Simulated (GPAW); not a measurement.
Crystal: NbRu.

```
CELL_PARAMETERS angstrom
3.00000 0.00000 0.00000
0.00000 3.00000 0.00000
0.00000 0.00000 3.38000
ATOMIC_POSITIONS crystal
Ru 0.50000 0.50000 0.50000
Nb 0.00000 0.00000 0.00000
```

```yaml
Program: GPAW 26.7.0
Task: single point
Functional: PBEsol
Potentials_or_basis: PAW data sets generated in the run's folder for this functional
Cutoff: 600 eV
Basis: pw
k_mesh: 9 × 9 × 8
Occupations: fermi-dirac, width 0.05 eV
Spin: no spin polarisation
```

On this cell: pressure 3.7 GPa; largest force under 0.003 eV/Å; band gap on the k mesh none (metal or under the smearing width).

The same run follows on a disturbed copy (atoms moved at random, drawn with an rms of 0.05 Å):

```
Ru Nb
1.0
     3.00000    0.00000    0.00000
     0.00000    3.00000    0.00000
     0.00000    0.00000    3.38000
Ru Nb
1 1
Direct
  0.49761 0.51163 0.51026
  0.98821 0.99685 0.99057
```

Question: What does the disturbed cell give?

Answer: The energy (extrapolated to zero smearing) moves by +7.6 meV/atom; pressure 4.3 GPa; largest force 0.368 eV/Å; band gap on the k mesh none (metal or under the smearing width).

Forces on the atoms (eV/Å):
```
Ru  -0.138 -0.214 -0.266
Nb   0.138  0.214  0.266
```

Stress tensor (GPa, compression positive):
```
5.10 0.04 0.04
0.04 4.89 0.07
0.04 0.07 2.90
```

Timing: of two timed runs behind this (PBEsol single point; inputs of 2 atoms), the shorter needed 38 s of wall time and the longer 2.4 min, on one thread of Arm Neoverse V2. The hosts were shared, so the times are rough.
